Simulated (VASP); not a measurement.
# Hf2S (P6_3/mmc) in VASP: single point with PBE

Aim: the single point of Hf2S with PBE.

Program: VASP 6.6.1. These are calculated values, not measurements. Logs are shortened: lines on timing, memory, paths and dates and some standing lists are left out, and cuts for length are marked.

## Step 1: The crystal as given

It takes space group P6_3/mmc (No. 194, hexagonal). The conventional cell has a = 3.374 Å, b = 3.374 Å, c = 11.717 Å, α = 90.00°, β = 90.00°, γ = 120.00°. Around Hf (site symmetry 3m) lie 3 S at 2.62 Å. S (site symmetry -6m2) is surrounded by 6 Hf at 2.62 Å.

The cell comes from a database or a generator and needn't be the stable form of this composition.

## Step 2: Single point, PBE

The input, INCAR:

```
  PREC = Accurate
  ENCUT = 520
  EDIFF = 1E-6
  ISMEAR = 0
  SIGMA = 0.1
  LREAL = F
  LASPH = T
  NELM = 100
  ALGO = Fast
  ISIF = 2
  LWAVE = F
  LCHARG = T
  GGA = PE
  LELF = T
  LVHAR = T
  NBANDS = 35
```

The input, KPOINTS:

```
Automatic mesh
0
Gamma
  6 6 2
```

The input, POSCAR:

```
Hf2S
1.0
    3.3742737800      0.0000000000      0.0000000000
   -1.6871368900      2.9222068800      0.0000000000
    0.0000000000      0.0000000000     11.7174072300
Hf S
4 2
Direct
    0.6666666900      0.3333333400      0.8998116300
    0.3333333400      0.6666666900      0.3998116300
    0.6666666900      0.3333333400      0.6001883700
    0.3333333400      0.6666666900      0.1001883600
    0.0000000000      0.0000000000      0.7500000000
    0.0000000000      0.0000000000      0.2500000000
```

Potentials or basis: VASP PAW PBE potentials, release 64 (Hf_pv, S).

Launch:

```
$ cat potpaw_PBE.64/Hf_pv/POTCAR potpaw_PBE.64/S/POTCAR > POTCAR
$ mpirun -np 1 vasp_std > vasp.out
```

OUTCAR:

```text
PREC = Accurate
   ENCUT = 520
   EDIFF = 1E-6
   ISMEAR = 0
   LREAL = F
   LASPH = T
   NELM = 100
   ISIF = 2
   GGA = PE

 ion  position               nearest neighbor table
   1  0.667  0.333  0.900-   5 2.62   5 2.62   5 2.62   4 3.05   4 3.05   4 3.05   3 3.51
   2  0.333  0.667  0.400-   6 2.62   6 2.62   6 2.62   3 3.05   3 3.05   3 3.05   4 3.51
   3  0.667  0.333  0.600-   5 2.62   5 2.62   5 2.62   2 3.05   2 3.05   2 3.05   1 3.51
   4  0.333  0.667  0.100-   6 2.62   6 2.62   6 2.62   1 3.05   1 3.05   1 3.05   2 3.51
   5  0.000  0.000  0.750-   1 2.62   3 2.62   1 2.62   3 2.62   1 2.62   3 2.62
   6  0.000  0.000  0.250-   2 2.62   2 2.62   4 2.62   4 2.62   2 2.62   4 2.62

  LATTYP: Found a hexagonal cell.
 ALAT       =     3.3742737800
 C/A-ratio  =     3.4725715795

  Lattice vectors:

 A1 = (   3.3742737800,   0.0000000000,   0.0000000000)
 A2 = (  -1.6871368900,   2.9222068800,   0.0000000000)
 A3 = (   0.0000000000,   0.0000000000,  11.7174072300)

Analysis of symmetry for initial positions (statically):
=====================================================================
 Subroutine PRICEL returns:
 Original cell was already a primitive cell.

 Routine SETGRP: Setting up the symmetry group for a
 hexagonal supercell.

 Subroutine GETGRP returns: Found 24 space group operations
 (whereof 12 operations were pure point group operations)
 out of a pool of 24 trial point group operations.

The static configuration has the point symmetry D_3d.
 The point group associated with its full space group is D_6h.

Analysis of symmetry for dynamics (positions and initial velocities):
=====================================================================
 Subroutine PRICEL returns:
 Original cell was already a primitive cell.

 Routine SETGRP: Setting up the symmetry group for a
 hexagonal supercell.

 Subroutine GETGRP returns: Found 24 space group operations
 (whereof 12 operations were pure point group operations)
 out of a pool of 24 trial point group operations.

The dynamic configuration has the point symmetry D_3d.
 The point group associated with its full space group is D_6h.

 Subroutine INISYM returns: Found 24 space group operations
 (whereof 12 operations are pure point group operations),
 and found     1 'primitive' translations

----------------------------------------------------------------------------------------

                                     Primitive cell

  volume of cell :     115.5375

  direct lattice vectors                    reciprocal lattice vectors
     3.374273780  0.000000000  0.000000000     0.296360066  0.171103560  0.000000000
    -1.687136890  2.922206880  0.000000000     0.000000000  0.342207120  0.000000000
     0.000000000  0.000000000 11.717407230     0.000000000  0.000000000  0.085343112

  length of vectors
     3.374273780  3.374273838 11.717407230     0.342207126  0.342207120  0.085343112

  position of ions in fractional coordinates (direct lattice)
     0.666666690  0.333333340  0.899811630
     0.333333340  0.666666690  0.399811630
     0.666666690  0.333333340  0.600188370
     0.333333340  0.666666690  0.100188360
     0.000000000  0.000000000  0.750000000
     0.000000000  0.000000000  0.250000000

  ion indices of the primitive-cell ions
   primitive index   ion index
                 1           1
                 2           2
                 3           3
                 4           4
                 5           5
                 6           6

----------------------------------------------------------------------------------------

 KPOINTS: Automatic mesh

Automatic generation of k-mesh.
 Grid dimensions read from file:
 generate k-points for:    6    6    2

 Generating k-lattice:

  Cartesian coordinates                     Fractional coordinates (reciprocal lattice)
     0.049393344  0.028517260  0.000000000     0.166666667  0.000000000  0.000000000
     0.000000000  0.057034520  0.000000000     0.000000000  0.166666667  0.000000000
     0.000000000  0.000000000  0.042671556     0.000000000  0.000000000  0.500000000

  Length of vectors
     0.057034521  0.057034520  0.042671556

  Shift w.r.t. Gamma in fractional coordinates (k-lattice)
     0.000000000  0.000000000  0.000000000

 Subroutine IBZKPT returns following result:
 ===========================================

 Found     14 irreducible k-points:

 Following reciprocal coordinates:
            Coordinates               Weight
  0.000000  0.000000  0.000000      1.000000
  0.166667 -0.000000  0.000000      6.000000
  0.333333 -0.000000  0.000000      6.000000
  0.500000 -0.000000  0.000000      3.000000
  0.166667  0.166667  0.000000      6.000000
  0.333333  0.166667  0.000000     12.000000
  0.333333  0.333333  0.000000      2.000000
  0.000000  0.000000  0.500000      1.000000
  0.166667 -0.000000  0.500000      6.000000
  0.333333 -0.000000  0.500000      6.000000
  0.500000 -0.000000  0.500000      3.000000
  0.166667  0.166667  0.500000      6.000000
  0.333333  0.166667  0.500000     12.000000
  0.333333  0.333333  0.500000      2.000000
   k-points           NKPTS =     14   k-points in BZ     NKDIM =     14   number of bands    NBANDS=     35
   number of dos      NEDOS =    301   number of ions     NIONS =      6
   total plane-waves  NPLWV =  70560
   dimension x,y,z NGX =    28 NGY =   28 NGZ =   90
   dimension x,y,z NGXF=    56 NGYF=   56 NGZF=  180
   ions per type =               4   2
   NGX,Y,Z   is equivalent  to a cutoff of  13.80, 13.80, 12.77 a.u.
   NGXF,Y,Z  is equivalent  to a cutoff of  27.59, 27.59, 25.54 a.u.
 SYSTEM =  unknown system
   PREC   = accura    normal or accurate (medium, high low for compatibility)
   ISTART =      0    job   : 0-new  1-cont  2-samecut
   ICHARG =      2    charge: 1-file 2-atom 10-const
   ISPIN  =      1    spin polarized calculation?
   LNONCOLLINEAR =      F non collinear calculations
   LSORBIT =      F    spin-orbit coupling
   LASPH  =      T    aspherical Exc in radial PAW
   ENCUT  =  520.0 eV  38.22 Ry    6.18 a.u.   6.27  6.27 21.79*2*pi/ulx,y,z
   NELM   =    100;   NELMIN=  2; NELMDL= -5     # of ELM steps
   EDIFF  = 0.1E-05   stopping-criterion for ELM
   LREAL  =      F    real-space projection
   EDIFFG = 0.1E-04   stopping-criterion for IOM
   NSW    =      0    number of steps for IOM
   IBRION =     -1    ionic relax: 0-MD 1-quasi-New 2-CG
   NFREE  =      0    steps in history (QN), initial steepest desc. (CG)
   ISIF   =      2    stress and relaxation
   ISYM   =      2    0-nonsym 1-usesym 2-fastsym
   POTIM  = 0.5000    time-step for ionic-motion
   TEBEG  =    0.0;   TEEND  =   0.0 temperature during run
   PSTRESS=    0.0 pullay stress
   NELECT =      52.0000    total number of electrons
   NUPDOWN=      -1.0000    fix difference up-down
   EMIN   =  10.00;   EMAX   =-10.00  energy-range for DOS
   EFERMI =   0.00;   METHOD = LEGACY
   ISMEAR =     0;   SIGMA  =   0.10  broadening in eV -4-tet -1-fermi 0-gaus
   EFERMI_NEDOS =   21; number of points for ismear=-14 and -15
   IALGO  =     68    algorithm
   IMIX   =      4    mixing-type and parameters
     AMIX     =   0.40;   BMIX     =  1.00
     AMIX_MAG =   1.60;   BMIX_MAG =  1.00
  volume/ion in A,a.u.               =      19.26       129.95
  Fermi-wavevector in a.u.,A,eV,Ry     =   1.254590  2.370831 21.415503  1.573995
  Thomas-Fermi vector in A             =   2.388387
   LORBIT       =      0    0 simple, 1 ext, 2 COOP (PROOUT), +10 PAW based schemes
   GGA     = PE    functional components
   LHFCALC =     F    Hartree Fock is set to
   AEXX    =    0.0000 exact exchange contribution
   IVDW    =     0    specifies the selected vdW correction
   LEPSILON=     F    determine dielectric tensor
   LRPA    =     F    only Hartree local field effects (RPA)
 non-spin polarized calculation
 RMM-DIIS sequential band-by-band and
 Gauss-broadening in eV      SIGMA  =   0.10
  energy-cutoff  :      520.00
  volume of cell :      115.54
 maximum number of plane-waves:      3139
 NGX is ok and might be reduce to    28
   NGX = 13   NGY = 13   NGZ = 43

 number of electron      52.0000002 magnetization

 Free energy of the ion-electron system (eV)
  ---------------------------------------------------
  ext. energy  EPLUGINS =         0.00000000
  ---------------------------------------------------
  free energy    TOTEN  =       -54.14718074 eV

  energy without entropy =      -54.13318414  energy(sigma->0) =      -54.14018244

 E-fermi :   6.3896     XC(G=0): -11.3858

 val. band max:        6.3794756252   @ k =   0.1667  -0.0000   0.0000
 cond. band min:       6.4196655169   @ k =   0.0000   0.0000   0.0000
 fundamental gap:      0.0401898917
 Fermi energy:         6.3895570704

 k-point     1 :       0.0000    0.0000    0.0000
  band No.  band energies     occupation
      1     -24.8655      2.00000
      2     -24.7500      2.00000
      3     -24.4120      2.00000
      4     -24.3374      2.00000
      5     -24.3374      2.00000
      6     -24.3283      2.00000
[... 27 lines left out ...]
     34       9.2039      0.00000
     35       9.3068      0.00000

 k-point     2 :       0.1667   -0.0000    0.0000
  band No.  band energies     occupation
      1     -24.8293      2.00000
      2     -24.7235      2.00000
      3     -24.5149      2.00000
      4     -24.4577      2.00000
      5     -24.3666      2.00000
      6     -24.3571      2.00000
[... 27 lines left out ...]
     34       8.9916      0.00000
     35       9.0728      0.00000

 k-point     3 :       0.3333   -0.0000    0.0000
  band No.  band energies     occupation
      1     -24.7733      2.00000
      2     -24.6989      2.00000
      3     -24.6846      2.00000
      4     -24.6403      2.00000
      5     -24.4623      2.00000
      6     -24.4218      2.00000
[... 27 lines left out ...]
     34       9.6537      0.00000
     35       9.8589      0.00000

 k-point     4 :       0.5000   -0.0000    0.0000
  band No.  band energies     occupation
      1     -24.7756      2.00000
      2     -24.7665      2.00000
      3     -24.7330      2.00000
      4     -24.7131      2.00000
      5     -24.4573      2.00000
      6     -24.4482      2.00000
[... 27 lines left out ...]
     34      10.5817      0.00000
     35      11.1495      0.00000

 k-point     5 :       0.1667    0.1667    0.0000
  band No.  band energies     occupation
      1     -24.7794      2.00000
      2     -24.6947      2.00000
      3     -24.6219      2.00000
      4     -24.5708      2.00000
      5     -24.4900      2.00000
      6     -24.4635      2.00000
[... 258 lines left out ...]
 k-point    12 :       0.1667    0.1667    0.5000
  band No.  band energies     occupation
      1     -24.7442      2.00000
      2     -24.7442      2.00000
      3     -24.5927      2.00000
      4     -24.5927      2.00000
      5     -24.4760      2.00000
      6     -24.4760      2.00000
[... 27 lines left out ...]
     34       8.7846      0.00000
     35      10.2574      0.00000

 k-point    13 :       0.3333    0.1667    0.5000
  band No.  band energies     occupation
      1     -24.7304      2.00000
      2     -24.7304      2.00000
      3     -24.6944      2.00000
      4     -24.6944      2.00000
      5     -24.5310      2.00000
      6     -24.5310      2.00000
[... 27 lines left out ...]
     34      10.0409      0.00000
     35      10.8244      0.00000

 k-point    14 :       0.3333    0.3333    0.5000
  band No.  band energies     occupation
      1     -24.6952      2.00000
      2     -24.6952      2.00000
      3     -24.6571      2.00000
      4     -24.6571      2.00000
      5     -24.6312      2.00000
      6     -24.6312      2.00000
[... 27 lines left out ...]
     34       9.7038      0.00000
     35      10.4920      0.00000

------------------------ aborting loop because EDIFF is reached ----------------------------------------

  FORCE on cell =-STRESS in cart. coord.  units (eV):
  Direction    XX          YY          ZZ          XY          YZ          ZX
  --------------------------------------------------------------------------------------
  -------------------------------------------------------------------------------------
  Total        0.9650202      0.9650202      1.3642045      0.0000000     -0.0000000      0.0000000
  in kB       13.3820972     13.3820978     18.9176526      0.0000000     -0.0000000      0.0000000
  external PRESSURE =      15.2272825 kB  Pullay stress =       0.0000000 kB

 VOLUME and BASIS-vectors are now :
 -----------------------------------------------------------------------------
  energy-cutoff  :      520.00
  volume of cell :      115.54
      direct lattice vectors                 reciprocal lattice vectors
     3.374273780  0.000000000  0.000000000     0.296360066  0.171103560  0.000000000
    -1.687136890  2.922206880  0.000000000     0.000000000  0.342207120  0.000000000
     0.000000000  0.000000000 11.717407230     0.000000000  0.000000000  0.085343112

 POSITION                                       TOTAL-FORCE (eV/Angst)
 -----------------------------------------------------------------------------------
      1.68714      0.97407     10.54346         0.000000      0.000000     -0.136386
     -0.00000      1.94814      4.68476        -0.000000     -0.000000     -0.136386
      1.68714      0.97407      7.03265         0.000000      0.000000      0.136386
     -0.00000      1.94814      1.17395        -0.000000     -0.000000      0.136386
      0.00000      0.00000      8.78806         0.000000     -0.000000     -0.000000
      0.00000      0.00000      2.92935        -0.000000     -0.000000     -0.000000
 -----------------------------------------------------------------------------------
    total drift:                               -0.000029     -0.000050      0.000030

  FREE ENERGIE OF THE ION-ELECTRON SYSTEM (eV)
  ---------------------------------------------------
  free  energy   TOTEN  =       -54.1471807394 eV

  energy  without entropy=      -54.1331841361  energy(sigma->0) =      -54.14018244
```

Run time: 83 s. Hardware: 1 thread of Intel Xeon Platinum 8488C (Sapphire Rapids), shared host; peak memory 0.26 GiB.

Results:

- Free energy: -54.1472 eV
- Pressure: 1.5 GPa
- Largest force: 0.136 eV/Å
- Band gap on the k mesh: none (metal or under the smearing width)

Forces in eV/Å, atoms in the order of the input:
```
Hf   0.000  0.000 -0.136
Hf   0.000  0.000 -0.136
Hf   0.000  0.000  0.136
Hf   0.000  0.000  0.136
S    0.000  0.000  0.000
S    0.000  0.000  0.000
```

Stress tensor (GPa, compression positive):
```
1.34 0.00 0.00
0.00 1.34 0.00
0.00 0.00 1.89
```

Levels at points of the mesh, in eV from the Fermi level:
```tsv
k point	band 24	band 25	band 26	band 27	band 28	band 29
(0.00, 0.00, 0.00)	-0.12	0.03	0.50	0.50	0.59	0.59
(0.50, 0.00, 0.00)	-1.29	-1.18	-0.73	-0.41	0.89	1.11
(0.00, 0.00, 0.50)	-1.13	0.44	0.44	0.44	0.44	1.45
(0.50, 0.00, 0.50)	-1.71	-0.98	-0.98	0.41	0.41	1.44
```

The run has no spin-orbit coupling, so splittings on Hf are missing.
